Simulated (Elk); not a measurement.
# Ga (P2_1/m) in Elk: further runs

The runs below take Ga through equation of state, with LDA.

Program: Elk 11.2.3 (patched build). These are calculated values, not measurements. Logs are shortened: lines on timing, memory, paths and dates and some standing lists are left out, and cuts for length are marked.

## 1. Starting point

It takes space group P2_1/m (No. 11, monoclinic). Conventional cell: a = 2.778 Å, b = 3.282 Å, c = 4.210 Å, α = 90.00°, β = 108.61°, γ = 90.00°. Ga (site symmetry m) has 8 Ga at 2.71 to 2.84 Å as nearest neighbours.

This isn't the form of Ga at room conditions, which is orthorhombic.

## 2. Equation of state, LDA, 17.10 Å³/atom (volume scaled by 0.94)

elk.in

```
tasks
  0

xctype
  3

rgkmax
  10.0

gmaxvr
  20.0

lmaxapw
  10

lmaxo
  10

nrmtscf
  1.5

nxlo
  2

lorbcnd
  .true.

nempty
  8

epspot
  1e-06

epsengy
  1e-05

maxscl
  120

stype
  3

swidth
  0.001837466

tforce
  .true.

sppath
  './'

avec
  5.14327454475 0.00000000000 0.00000000000
  0.00000000000 6.07474834265 0.00000000000
  -2.48689175400 0.00000000000 7.38659203942

atoms
  1
  'Ga.in'
  2
  0.1345962700 0.7500000000 0.7701668300   0.000 0.000 0.000
  0.8654037300 0.2500000000 0.2298331700   0.000 0.000 0.000

ngridk
  10 8 7
```

Ga.in

```
 'Ga'                                       : spsymb
 'gallium'                                  : spname
  -31.0000                                  : spzn
   127097.2539                              : spmass
  0.359211E-06    2.4000    55.5610    500    : rminsp, rmt, rmaxsp, nrmt
  11                                        : nstsp
   1   0   1   2.00000  T                   : nsp, lsp, ksp, occsp, spcore
   2   0   1   2.00000  T
   2   1   1   2.00000  T
   2   1   2   4.00000  T
   3   0   1   2.00000  T
   3   1   1   2.00000  T
   3   1   2   4.00000  T
   3   2   2   4.00000  F
   3   2   3   6.00000  F
   4   0   1   2.00000  F
   4   1   1   1.00000  F
   1                                        : apword
    0.1500   0  F                           : apwe0, apwdm, apwve
   0                                        : nlx
   4                                        : nlorb
   0   2                                    : lorbl, lorbord
    0.1500   0  F                           : lorbe0, lorbdm, lorbve
    0.1500   1  F
   1   2                                    : lorbl, lorbord
    0.1500   0  F                           : lorbe0, lorbdm, lorbve
    0.1500   1  F
   2   2                                    : lorbl, lorbord
    0.1500   0  F                           : lorbe0, lorbdm, lorbve
    0.1500   1  F
   2   2                                    : lorbl, lorbord
    0.1500   0  F                           : lorbe0, lorbdm, lorbve
   -0.7036   0  T
```

Potentials or basis: APW+lo converged.

Command:

```sh
$ OMP_NUM_THREADS=2 elk
```

INFO.OUT:

```text
┌─────────────────────────┐
│ Elk code version 11.2.3 │
└─────────────────────────┘

All units are atomic (Hartree, Bohr, etc.)

┌─────────────────────────────────────────────────┐
│ Ground-state run starting from atomic densities │
└─────────────────────────────────────────────────┘

Lattice vectors :
   5.143274545       0.000000000       0.000000000
   0.000000000       6.074748343       0.000000000
  -2.486891754       0.000000000       7.386592039

Reciprocal lattice vectors :
   1.221631327      -0.000000000      0.4112945263
   0.000000000       1.034312033      -0.000000000
   0.000000000       0.000000000      0.8506203231

Unit cell volume      :    230.7874094
Brillouin zone volume :    1.074799592

Muffin-tin inner radius fraction :   0.1000000000E-01

Nuclei treated as point charges

Species : 1 (Ga)
 parameters loaded from : Ga.in
 name : gallium
 nuclear charge    :   -31.00000000
 electronic charge :    31.00000000
 atomic mass :    127097.2539
 muffin-tin radius :    2.400000000
 number of radial points in muffin-tin :    749
 inner part over the whole radius :   0.9932386014E-02
 number on inner part of muffin-tin    :    535
 approximate nuclear radius :   0.7562051033E-04
 number of mesh points to nuclear radius :    268
 atomic positions (lattice), magnetic fields (Cartesian) :
  1 :   0.13459627  0.25000000  0.27016683    0.00000000  0.00000000  0.00000000
  2 :  -0.13459627 -0.25000000 -0.27016683    0.00000000  0.00000000  0.00000000

Total number of atoms per unit cell :    2
Total muffin-tin volume :    115.8116716
 ratio of muffin-tin to unit cell volume :   0.5018110472

Spin treatment :
 spin-unpolarised

Number of Bravais lattice symmetries :    4
Number of crystal symmetries         :    4
Crystal has inversion symmetry
Real symmetric eigensolver will be used

k-point grid :     10     8     7
k-point offset :    0.000000000       0.000000000       0.000000000
k-point set is reduced with full crystal symmetry group
Total number of k-points :      180

Muffin-tin radius times maximum |G+k| :    10.00000000
 using average radius
Maximum |G+k| for APW functions       :    4.166666667
Maximum (1/2)|G+k|²                   :    8.680555556
Maximum |G| for potential and density :    20.00000000
Constant for pseudocharge density :   12
 order of it for each species :   19
 order of it for pair densities of each species (exact exchange by exxq0 0: 23) :   19
Radial integration step length :    1

[... 73 lines left out ...]
 valence                     :    26.00000000
 interstitial                :    2.598780890
 muffin-tins (core leakage)
  species : 1 (Ga)
   atom 1                    :    29.70060955     (  0.8198244720E-03)
   atom 2                    :    29.70060955     (  0.8198244720E-03)
 total in muffin-tins        :    59.40121911
 total calculated charge     :    61.99836005
 total charge                :    62.00000000
 error                       :   0.1639954571E-02

┌─────────────────┐
│ Loop number : 2 │
└─────────────────┘

Energies :
 Fermi                       :     0.14959466316953
 sum of occupied eigenvalues :     -2230.3333670887
 electron kinetic            :      3955.3589470884
 core electron kinetic       :      3688.1201974977
 Coulomb                     :     -7692.7595504908
 Coulomb potential           :     -5991.7686800612
 nuclear-nuclear             :     -564.27142543678
 electron-nuclear            :     -8279.2586116449
 Madelung                    :     -4696.8752104602
 xc potential                :     -193.92363411591
 exchange                    :     -140.00413583203
 correlation                 :     -5.5439629475461
 electron entropic           :    -0.17352956449678E-03
 total energy                :     -3882.9488757115
[... 9 lines left out ...]
Charges :
 core                        :    36.00000000
 valence                     :    26.00000000
 interstitial                :    2.598018444
 muffin-tins (core leakage)
  species : 1 (Ga)
   atom 1                    :    29.70099078     (  0.8190153397E-03)
   atom 2                    :    29.70099078     (  0.8190153397E-03)
 total in muffin-tins        :    59.40198156
 total calculated charge     :    61.99836166
 total charge                :    62.00000000
 error                       :   0.1638336228E-02

RMS change in Kohn-Sham potential (target) :   0.2630940032E-01 (  0.1000000000E-05)
Absolute change in total energy (target)   :   0.8244491937E-02 (  0.1000000000E-04)

[... 13 loops left out; their totals and residuals stand in TOTENERGY.OUT and RMSDVS.OUT ...]

┌──────────────────┐
│ Loop number : 16 │
└──────────────────┘

Energies :
 Fermi                       :     0.24866833226490
 sum of occupied eigenvalues :     -2225.8472473647
 electron kinetic            :      3958.0689051633
 core electron kinetic       :      3688.5625625357
 Coulomb                     :     -7695.0096622027
 Coulomb potential           :     -5990.9216505660
 nuclear-nuclear             :     -564.27142543678
 electron-nuclear            :     -8284.6900007588
 Madelung                    :     -4699.5488369197
 xc potential                :     -192.99450196198
 exchange                    :     -140.17779244750
 correlation                 :     -5.5482716077999
 electron entropic           :    -0.16131072778482E-03
 total energy                :     -3882.6669824055
[... 9 lines left out ...]
Charges :
 core                        :    36.00000000
 valence                     :    26.00000000
 interstitial                :    2.560504211
 muffin-tins (core leakage)
  species : 1 (Ga)
   atom 1                    :    29.71974789     (  0.7793540461E-03)
   atom 2                    :    29.71974789     (  0.7793540461E-03)
 total in muffin-tins        :    59.43949579
 total calculated charge     :    61.99844098
 total charge                :    62.00000000
 error                       :   0.1559019303E-02

RMS change in Kohn-Sham potential (target) :   0.1681990981E-08 (  0.1000000000E-05)
Absolute change in total energy (target)   :   0.2824345756E-05 (  0.1000000000E-04)

Convergence targets achieved

┌──────────────────┐
│ Loop number : 17 │
└──────────────────┘

Energies :
 Fermi                       :     0.24866833098056
 sum of occupied eigenvalues :     -2225.8472474598
 electron kinetic            :      3958.0689050555
 core electron kinetic       :      3688.5625624664
 Coulomb                     :     -7695.0096621874
 Coulomb potential           :     -5990.9216505439
 nuclear-nuclear             :     -564.27142543678
 electron-nuclear            :     -8284.6900007478
 Madelung                    :     -4699.5488369155
 xc potential                :     -192.99450197128
 exchange                    :     -140.17779244755
 correlation                 :     -5.5482716078214
 electron entropic           :    -0.16131072892993E-03
 total energy                :     -3882.6669824981
[... 9 lines left out ...]
Charges :
 core                        :    36.00000000
 valence                     :    26.00000000
 interstitial                :    2.560504210
 muffin-tins (core leakage)
  species : 1 (Ga)
   atom 1                    :    29.71974789     (  0.7793540471E-03)
   atom 2                    :    29.71974789     (  0.7793540471E-03)
 total in muffin-tins        :    59.43949579
 total calculated charge     :    61.99844098
 total charge                :    62.00000000
 error                       :   0.1559019305E-02

┌──────────────────────────────┐
│ Self-consistent loop stopped │
└──────────────────────────────┘

Warning : core states of species 1 leak from the muffin-tin :   0.7793540471E-03

Wrote STATE.OUT

Forces :
 species :    1 (Ga)
  atom :    1
   Hellmann-Feynman          :    -0.01153872    0.00000000   -0.10829912
   IBS                       :     0.01133817   -0.00000000    0.10654732
   total force               :    -0.00020054    0.00000000   -0.00175180
   total magnitude           :     0.00176324
  atom :    2
   Hellmann-Feynman          :     0.01153872   -0.00000000    0.10829912
   IBS                       :    -0.01133817    0.00000000   -0.10654732
   total force               :     0.00020054    0.00000000    0.00175180
   total magnitude           :     0.00176324
```

EQATOMS.OUT:

```text
Species :    1 (Ga)
 atom    1 is equivalent to atom(s)
   1   2
 atom    2 is equivalent to atom(s)
   1   2
```

Wall time 4.2 min (2 threads of Arm Neoverse V1, shared host); peak memory 0.24 GiB.

Results:

```yaml
Free_energy: -105652.7509 eV
Largest_force: 0.091 eV/Å
Band_gap_on_the_k_mesh: none (metal or under the smearing width)
Density_of_states_at_the_Fermi_level: 0.54 states/eV per cell
```

Caveat: some core charge leaks from the spheres.

## 3. Equation of state, LDA, 17.46 Å³/atom (volume scaled by 0.96)

Edit elk.in of step 2 so:

```diff
@@ -52,5 +52,5 @@
 avec
-  5.14327454475 0.00000000000 0.00000000000
-  0.00000000000 6.07474834265 0.00000000000
-  -2.48689175400 0.00000000000 7.38659203942
+  5.17949598136 0.00000000000 0.00000000000
+  0.00000000000 6.11752967021 0.00000000000
+  -2.50440565333 0.00000000000 7.43861200709
```

Ga.in is that of step 2.

Potentials or basis: APW+lo converged.

Command:

```sh
$ OMP_NUM_THREADS=2 elk
```

Wall time 4.3 min (2 threads of Arm Neoverse V1, shared host); peak memory 0.24 GiB.

Results (log left out):

| Quantity | Value |
| --- | --- |
| Free energy | -105652.7523 eV |
| Largest force | 0.082 eV/Å |
| Band gap on the k mesh | none (metal or under the smearing width) |
| Density of states at the Fermi level | 0.50 states/eV per cell |

Caveat: some core charge leaks from the spheres.

## 4. Equation of state, LDA, 17.83 Å³/atom (volume scaled by 0.98)

Edit elk.in of step 3 so:

```diff
@@ -52,5 +52,5 @@
 avec
-  5.17949598136 0.00000000000 0.00000000000
-  0.00000000000 6.11752967021 0.00000000000
-  -2.50440565333 0.00000000000 7.43861200709
+  5.21521777212 0.00000000000 0.00000000000
+  0.00000000000 6.15972086314 0.00000000000
+  -2.52167796214 0.00000000000 7.48991440077
```

Ga.in is that of step 3.

Command:

```sh
$ OMP_NUM_THREADS=2 elk
```

Wall time 4.4 min (2 threads of Arm Neoverse V1, shared host); peak memory 0.25 GiB.

It converged, with:

```yaml
Free_energy: -105652.7476 eV
Largest_force: 0.074 eV/Å
Band_gap_on_the_k_mesh: none (metal or under the smearing width)
Density_of_states_at_the_Fermi_level: 0.49 states/eV per cell
```

Caveat: some core charge leaks from the spheres.

## 5. Equation of state, LDA, 18.19 Å³/atom

Edit elk.in of step 4 so:

```diff
@@ -52,5 +52,5 @@
 avec
-  5.21521777212 0.00000000000 0.00000000000
-  0.00000000000 6.15972086314 0.00000000000
-  -2.52167796214 0.00000000000 7.48991440077
+  5.25045679907 0.00000000000 0.00000000000
+  0.00000000000 6.20134186126 0.00000000000
+  -2.53871684366 0.00000000000 7.54052346565
```

Ga.in is that of step 4.

Command:

```sh
$ OMP_NUM_THREADS=2 elk
```

Run time: 4.5 min. Hardware: 2 threads of Arm Neoverse V1, shared host; peak memory 0.25 GiB.

The run converged. Its results:

```yaml
Free_energy: -105652.7376 eV
Largest_force: 0.066 eV/Å
Band_gap_on_the_k_mesh: none (metal or under the smearing width)
Density_of_states_at_the_Fermi_level: 0.46 states/eV per cell
```

Caveat: some core charge leaks from the spheres.

## 6. Equation of state, LDA, 18.55 Å³/atom (volume scaled by 1.02)

Edit elk.in of step 5 so:

```diff
@@ -52,5 +52,5 @@
 avec
-  5.25045679907 0.00000000000 0.00000000000
-  0.00000000000 6.20134186126 0.00000000000
-  -2.53871684366 0.00000000000 7.54052346565
+  5.28522904950 0.00000000000 0.00000000000
+  0.00000000000 6.24241154728 0.00000000000
+  -2.55553002801 0.00000000000 7.59046216247
```

Ga.in is that of step 5.

Potentials or basis: APW+lo converged.

Command:

```sh
$ OMP_NUM_THREADS=2 elk
```

Wall time 4.3 min (2 threads of Arm Neoverse V1, shared host); peak memory 0.26 GiB.

It converged, with:

```yaml
Free_energy: -105652.7229 eV
Largest_force: 0.058 eV/Å
Band_gap_on_the_k_mesh: none (metal or under the smearing width)
Density_of_states_at_the_Fermi_level: 0.44 states/eV per cell
```

Caveat: some core charge leaks from the spheres.

## 7. Equation of state, LDA, 18.92 Å³/atom (volume scaled by 1.04)

Edit elk.in of step 6 so:

```diff
@@ -52,5 +52,5 @@
 avec
-  5.28522904950 0.00000000000 0.00000000000
-  0.00000000000 6.24241154728 0.00000000000
-  -2.55553002801 0.00000000000 7.59046216247
+  5.31954968034 0.00000000000 0.00000000000
+  0.00000000000 6.28294782295 0.00000000000
+  -2.57212484373 0.00000000000 7.63975225899
```

Ga.in is that of step 6.

Command:

```sh
$ OMP_NUM_THREADS=2 elk
```

It took 4.4 min on 2 threads of Arm Neoverse V1, shared host; peak memory 0.26 GiB.

It converged, with:

```yaml
Free_energy: -105652.7038 eV
Largest_force: 0.051 eV/Å
Band_gap_on_the_k_mesh: none (metal or under the smearing width)
Density_of_states_at_the_Fermi_level: 0.45 states/eV per cell
```

Caveat: some core charge leaks from the spheres.

## 8. Equation of state, LDA, 19.28 Å³/atom (volume scaled by 1.06)

Edit elk.in of step 7 so:

```diff
@@ -52,5 +52,5 @@
 avec
-  5.31954968034 0.00000000000 0.00000000000
-  0.00000000000 6.28294782295 0.00000000000
-  -2.57212484373 0.00000000000 7.63975225899
+  5.35343307597 0.00000000000 0.00000000000
+  0.00000000000 6.32296767805 0.00000000000
+  -2.58850824634 0.00000000000 7.68841441331
```

Ga.in is that of step 7.

Command:

```sh
$ OMP_NUM_THREADS=2 elk
```

Wall time 4.3 min (2 threads of Arm Neoverse V1, shared host); peak memory 0.26 GiB.

Results (log left out):

| Item | Value |
| --- | --- |
| Free energy | -105652.6810 eV |
| Largest force | 0.044 eV/Å |
| Band gap on the k mesh | none (metal or under the smearing width) |
| Density of states at the Fermi level | 0.46 states/eV per cell |

Caveat: some core charge leaks from the spheres.

## 9. Equation of state, LDA

Potentials or basis: APW+lo converged.

This step only gathers the single runs of the series.

What came out:

| Item | Value |
| --- | --- |
| Equilibrium volume | 17.36 Å³/atom |
| Bulk modulus at fixed shape and positions | 65 GPa |
| Pressure derivative of the bulk modulus | 4.5 |

Energy against volume, from the lowest point:
| volume (Å³/atom) | energy (meV/atom) |
| --- | --- |
| 17.100 | 0.70 |
| 17.463 | 0.00 |
| 17.827 | 2.35 |
| 18.191 | 7.35 |
| 18.555 | 14.72 |
| 18.919 | 24.24 |
| 19.283 | 35.66 |

Caveat: the cell was scaled at fixed shape and fractional positions, which overstates the stiffness of a crystal with free parameters, most of all of layers and chains.
